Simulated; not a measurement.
**Debugging a calculation of Ga$_{2}$AsP**

Someone meant to compute Ga$_{2}$AsP with r2SCAN, plane waves and PAW and wrote this input.

```yaml
crystal:
  lattice:
    - [1.965109438, 1.134556463, 6.4172648725]
    - [-1.965109438, 1.134556463, 6.4172648725]
    - [0.0, -2.2691129261, 6.4172648725]
  atoms:
    - { symbol: Ga, position: [0.0, 0.0, 19.2047] }
    - { symbol: Ga, position: [0.0, 0.0, 9.6739] }
    - { symbol: P, position: [0.0, 0.0, 12.0328] }
    - { symbol: As, position: [0.0, 0.0, 2.4052] }
basis:
  ecutwfc: 500
kpoints:
  mp_grid: { grid: [6, 6, 6] }
hamiltonian:
  xc: r2scan
scf:
  occupations: { method: gaussian, width: 0.1 }
  max_iter: 78
output:
  forces: true
  stress: true
  eigenvalues: true
```

Command:

```bash
dft run input.yaml --threads 1 --pin off --max-ram 2560MiB --backend cpu --events-out ev --progress --plain --runs-dir out
```

The program printed (HF is the Harris–Foulkes energy, dr2 the density residual in eV):

```text
Crystal: 4 atoms, lattice volume = 85.845 Å³
Basis set: ecut = 500 eV, 2135 PW (Γ), FFT grids on a1−a3, a2−a3, a3, exchange–correlation on 120×120×200 points (64 copies of the dense FFT grid, shifted against one another)
Bands: 28, of which v1, the nominal top of the filled ones, is band 23 counted from 1 (22 counted from 0)
Symmetry: 2 space group operations
Space group: Cm (ITA 8), of the structure as read, at distance tolerance 4.4e-5 Å
k-points: 68 of 216 (time reversal used)
PAW frozen core: Ga, regenerated for the run's functional (the file was generated under x = pbe(κ = 0.804, μ = 0.2195), c = pbe(β = 0.0667))
PAW frozen core: P, regenerated for the run's functional (the file was generated under x = pbe(κ = 0.804, μ = 0.2195), c = pbe(β = 0.0667))
PAW frozen core: As, regenerated for the run's functional (the file was generated under x = pbe(κ = 0.804, μ = 0.2195), c = pbe(β = 0.0667))
Initial density: superposition of atomic densities, corrected by the library's trained network
SCF iter   1: HF=-13187.145676 eV  Δρ=2.24e-1  dr2=1.98e2  dr2_τ=8.56e-1
SCF iter   2: HF=-13182.431414 eV  Δρ=2.65e-1  dr2=2.21e2  dr2_τ=2.10e1
SCF iter   3: HF=-13140.663671 eV  Δρ=5.77e-2  dr2=4.40e0  dr2_τ=6.74e-2
SCF iter   4: HF=-13140.592456 eV  Δρ=2.54e-2  dr2=1.73e0  dr2_τ=4.55e-2
   ...
SCF iter   9: HF=-13140.305554 eV  Δρ=5.86e-5  dr2=2.08e-6  dr2_τ=8.75e-8
SCF iter  10: HF=-13140.305558 eV  Δρ=1.30e-5  dr2=1.18e-7  dr2_τ=5.06e-9
SCF iter  11: F=-13140.305558 eV  HF=-13140.305558 eV  Δρ=4.17e-6  dr2=1.22e-8  dr2_τ=3.83e-10
SCF 1 converged in 11 iterations: F = -13140.305558 eV  dr2 = 1.22e-8
SCF converged after 11 iterations
Free energy (F): -13140.305558 eV
E sigma→0 (E₀):  -13140.304200 eV
Entropy (-TS):   -0.002715 eV (-0.679 meV/atom)
Fermi energy:    7.532628 eV
--- Forces (eV/Å), atoms counted from 1 ---
  atom   1  Ga     0.00000000    -7.67267617    21.68190216
  atom   2  Ga     0.00000000    -5.02047447    14.07600270
  atom   3  P      0.00000000    43.00121349  -121.61087143
  atom   4  As     0.00000000   -30.30810308    85.85304576
--- Stress (GPa, compression-positive) ---
        3.071824       0.000000       0.000000
        0.000000      67.757112    -183.755431
        0.000000    -183.755426     515.535500
  P = ⅓ Tr σ = 195.4548 GPa (1954.548 kbar)
```

Task: What is the cause?
A. Cartesian positions typed as fractional ones
B. An unconverged density accepted at the iteration limit
C. A functional's name that the program doesn't know
D. A charge on a gapped cell under fixed occupations
E. No empty bands beside a smearing

Result: A. The positions, taken modulo the cell, no longer form the crystal. The cure is fractional positions.

Mended input, as a difference (which also takes the mesh and smearing and iteration limit of the reference run):

```diff
 crystal:
   atoms:
-    - { symbol: Ga, position: [0.0, 0.0, 19.2047] }
-    - { symbol: Ga, position: [0.0, 0.0, 9.6739] }
-    - { symbol: P, position: [0.0, 0.0, 12.0328] }
-    - { symbol: As, position: [0.0, 0.0, 2.4052] }
+    - { symbol: Ga, position: [0.9975557, 0.9975557, 0.9975557] }
+    - { symbol: Ga, position: [0.50249104, 0.50249104, 0.50249104] }
+    - { symbol: P, position: [0.62501978, 0.62501978, 0.62501978] }
+    - { symbol: As, position: [0.12493347, 0.12493347, 0.12493347] }
 kpoints:
-  mp_grid: { grid: [6, 6, 6] }
+  mp_grid: { grid: [12, 12, 12] }
 scf:
-  occupations: { method: gaussian, width: 0.1 }
-  max_iter: 78
+  occupations: { method: gaussian, width: 0.02 }
```

Result of the mended run: a gap on the mesh of 1.46 eV, a pressure of 0.02 GPa. The faulty run's energy lay 16.47 eV per atom higher.

The mended run took 2.2 min on 1 thread of AMD EPYC 7R43 64-Core Processor (Zen 3) (shared host), peak memory 0.89 GiB.